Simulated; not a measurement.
Crystal: WS2 (Tungstenite).

```xyz
6
Lattice="3.1800 0.0000 0.0000 -1.5900 2.7540 0.0000 0.0000 0.0000 12.5000" Properties=species:S:1:pos:R:3 pbc="T T T"
W     1.5900    0.9180    9.3750
W     0.0000    1.8360    3.1250
S     1.5900    0.9180    4.6875
S     0.0000    1.8360   10.9375
S     1.5900    0.9180    1.5625
S     0.0000    1.8360    7.8125
```

- Program: an electronic-structure code
- Task: relaxation of cell and atoms
- Functional: RPBE
- Potentials or basis: built-in PAW
- Cutoff: 420 eV (not typed: the program's choice for these potentials)
- k mesh: 10 × 10 × 3
- Occupations: fermi-dirac, width 0.05 eV
- Spin: no spin polarisation

At the start: volume 18.24 Å³/atom.

Task: Where does the relaxation end?

Result: It ends after 13 steps and the volume is 24.10 Å³/atom (+32.1 %); space group P6_3/mmc (No. 194, to 0.05 Å).

Step by step:
| step | energy change (eV) | largest force (eV/Å) | volume (Å³) |
| --- | --- | --- | --- |
| 1 | 0.0000 | 0.2106 | 109.47 |
| 2 | -0.1284 | 0.1312 | 119.52 |
| 3 | -0.2037 | 0.0947 | 123.19 |
| 4 | -0.2350 | 0.0648 | 128.17 |
| 5 | -0.2414 | 0.1211 | 132.12 |
| 6 | -0.2431 | 0.0039 | 131.72 |
| 7 | -0.2597 | 0.0069 | 131.72 |
| 8 | -0.2684 | 0.0009 | 135.67 |
| 9 | -0.2727 | 0.0735 | 140.78 |
| 10 | -0.2737 | 0.0093 | 143.13 |
| 11 | -0.2735 | 0.0117 | 144.63 |
| 12 | -0.2735 | 0.0009 | 144.61 |
| 13 | -0.2765 | 0.0005 | 144.61 |

Final structure:
```
W S
1.0
     3.21074    0.00000    0.00000
    -1.60537    2.78059    0.00000
     0.00000    0.00000   16.19836
W S
2 4
Direct
  0.66667 0.33333 0.75000
  0.33333 0.66667 0.25000
  0.66667 0.33333 0.34708
  0.33333 0.66667 0.84708
  0.66667 0.33333 0.15292
  0.33333 0.66667 0.65292
```

Caveat: the volume moved by over 15 %; the plane-wave basis is chosen anew once the cell has moved, so the energies of steps on either side of that aren't comparable; this functional lacks dispersion, which binds the layers, so the pressure and a relaxed spacing across them are unreliable, and here the layers came unbound; the volume moved by +32 % from the deposited cell, more than functionals usually miss; the PAW data sets come from PBE, with cores solved anew for the run's functional, which leaves a small shift of forces and pressure.

The RPBE cell relaxation behind this (6 atoms in its input) took 79 s of wall time on 2 threads of Intel Xeon at 2.5 GHz (Skylake/Cascade Lake), with a peak memory of 0.51 GiB. Launch command: `dft run input.yaml --threads 2 --pin off --max-ram 5632MiB --backend cpu --events-out ev --progress --plain --runs-dir out`. The host was shared, so the time is rough. The program was a development build.
